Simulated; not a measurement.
YSb:

```xyz
2
Lattice="0.0000 3.0950 3.0950 3.0950 0.0000 3.0950 3.0950 3.0950 0.0000" Properties=species:S:1:pos:R:3 pbc="T T T"
Sb    0.0000    0.0000    0.0000
Y     3.0950    3.0950    3.0950
```

- Program: an electronic-structure code
- Task: relaxation of cell and atoms
- Functional: PBE
- Dispersion: D3(BJ)
- Potentials or basis: built-in PAW
- Cutoff: 420 eV (not typed: the program's choice for these potentials)
- k mesh: 8 × 8 × 8
- Occupations: fermi-dirac, width 0.05 eV
- Spin: no spin polarisation

At the start: volume 29.65 Å³/atom.

How do energy, volume and symmetry change on relaxing?

It ends after 5 steps and the volume is 28.73 Å³/atom (-3.1 %); space group Fm-3m (No. 225, to 0.05 Å).

Step by step:
```csv
step,energy change (eV),largest force (eV/Å),volume (Å³)
1,0.0000,0.0000,59.29
2,-0.0046,0.0000,56.09
3,-0.0114,0.0000,57.53
4,-0.0115,0.0000,57.47
5,-0.0112,0.0000,57.47
```

Final structure:
```
Sb Y
1.0
     0.00000    3.06289    3.06289
     3.06289    0.00000    3.06289
     3.06289    3.06289    0.00000
Sb Y
1 1
Direct
  0.00000 0.00000 0.00000
  0.50000 0.50000 0.50000
```

Caveat: the plane-wave basis is chosen anew once the cell has moved, so the energies of steps on either side of that aren't comparable; pairwise dispersion overbinds metals, which lowers pressure and volume.

A run of the PBE+D3(BJ) cell relaxation behind this (2 atoms in its input) needed 5.3 s of wall time on 2 threads of Arm Neoverse V1, with a peak memory of 0.35 GiB. Command: `dft run input.yaml --threads 2 --pin off --max-ram 5632MiB --backend cpu --events-out ev --progress --plain --runs-dir out`. The host was shared, and the program was a development build.
